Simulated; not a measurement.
# TlBiS₂: distorted cells

Computed with an electronic-structure code, DFT PBE, scalar-relativistic, plane waves, PAW.

Cutoff 420 eV; k points 12×12×12 on the computed 4-atom cell (Γ-centred); Gaussian smearing, width 0.05 eV; no spin polarisation.

Reference cell:

```yaml
crystal:
  lattice:
    - [2.05205, 1.18475, 7.29067]
    - [-2.05205, 1.18475, 7.29067]
    - [0.00000, -2.36950, 7.29067]
  atoms:
    - { symbol: Tl, position: [0.50000, 0.50000, 0.50000] }
    - { symbol: Bi, position: [0.00000, 0.00000, 0.00000] }
    - { symbol: S, position: [0.26240, 0.26240, 0.26240] }
    - { symbol: S, position: [0.73760, 0.73760, 0.73760] }
```

Each variant moves atoms of this cell by the vectors given, if any (Å), and then applies a symmetric strain (tensor components, Cartesian axes). The reference cell isn't relaxed at this level. Energies are per atom at zero smearing, counted from the lowest variant. Pressure is positive in compression.

1. strain (xx yy zz yz xz xy, %) -2.65 -2.65 -1.15 0.00 0.00 0.00; moves: S3 (0.000, 0.000, 0.212); S4 (0.000, 0.000, -0.212)
2. strain (xx yy zz yz xz xy, %) 2.74 1.01 1.03 -6.00 0.00 0.00; moves: Tl1 (0.000, 0.030, 0.017); Bi2 (0.000, -0.026, -0.037); S3 (0.000, 0.002, 0.018); S4 (0.000, -0.006, 0.001)
3. strain (xx yy zz yz xz xy, %) -0.44 -0.44 2.56 0.00 0.00 0.00; moves: S3 (0.000, 0.000, 0.141); S4 (0.000, 0.000, -0.141)
4. strain (xx yy zz yz xz xy, %) 6.56 6.56 0.56 0.00 0.00 0.00; moves: S3 (0.000, 0.000, 0.085); S4 (0.000, 0.000, -0.085)
5. strain (xx yy zz yz xz xy, %) -2.55 -2.55 6.45 0.00 0.00 0.00; moves: S3 (0.000, 0.000, 0.354); S4 (0.000, 0.000, -0.354)

```csv
result,ΔE (meV/atom),P (GPa),largest force (eV/Å),gap on mesh (eV)
A,8.3,0.64,0.59,0.33
B,155.9,11.45,2.19,0.65
C,238.8,9.66,2.82,0.09
D,0.0,-2.97,0.09,0.50
E,4.0,3.74,1.02,0.78
```

Which variant gave which result?

A is 2, B is 1, C is 5, D is 4, E is 3. The pressure falls as the cell grows: from the smallest volume to the largest the variants are 1, 5, 3, 2, 4.

Spin-orbit coupling is left out, which matters for the bands of heavy elements.

Run times: 5 timed runs behind this (PBE single point; inputs of 4 atoms) took 11 to 61 s of wall time each (median 15 s), on one thread (processor not recorded). The program was a development build.
